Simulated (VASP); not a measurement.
HoTe under changes of volume

One of the cells (28.798 Å³/atom); the others are scaled copies at fixed shape and fractional positions:

```
Ho Te
1.0
     0.00000    3.06517    3.06517
     3.06517    0.00000    3.06517
     3.06517    3.06517    0.00000
Ho Te
1 1
Direct
  0.00000 0.00000 0.00000
  0.50000 0.50000 0.50000
```

* Program: VASP 6.6.1
* Functional: PBE
* Potentials or basis: VASP PAW PBE potentials, release 64 (Ho, Te)
* Cutoff: 520 eV
* k mesh: 8 × 8 × 8
* Occupations: fermi-dirac, width 0.05 eV
* Spin: collinear spin, ferromagnetic start
* Starting moments: [4.0, 0.0] μB

```csv
volume (Å³/atom),energy over the lowest point (meV/atom),pressure (GPa),moment (μB per cell)
26.539,104.42,9.4,3.38
27.104,74.65,7.7,3.37
27.669,50.50,6.2,3.37
28.798,?,?,?
29.363,6.62,2.5,3.36
29.927,0.00,1.4,3.36
```

**Question.** What does the run at 28.798 Å³/atom give?

**Answer.** Energy over the lowest point 16.95 meV/atom; pressure 3.6 GPa; moment 3.37 μB per cell.

Worked out: A Birch-Murnaghan fit of order 3 (a polynomial in V^(-2/3)) to the other rows has its minimum at 30.81 Å³/atom, just outside them, with B0 = V·E''(V) = 45 GPa and B' = 4.5. It gives 16.98 meV/atom at 28.798 Å³/atom, against the run's 16.95, and -dE/dV = 3.5 GPa, against 3.6. A straight line through the other rows of the moment, of slope -0.00542 μB per Å³/atom, gives 3.36 μB, against the run's 3.37.

Energies are extrapolated to zero smearing.

Caveats: the magnetic or orbital state may not be the lowest; without U or exact exchange the f levels are misplaced, which can close gaps and shift moments and volumes.

Time and hardware: 6 timed runs behind this (PBE equation of state; inputs of 2 atoms) needed 58 s to 2 min of wall time each (median 74 s), on one MPI rank of Intel Xeon Platinum 8559C (Emerald Rapids). Launch command: `mpirun -np 1 vasp_std > vasp.out`. The hosts were shared with other jobs, which can slow a run.
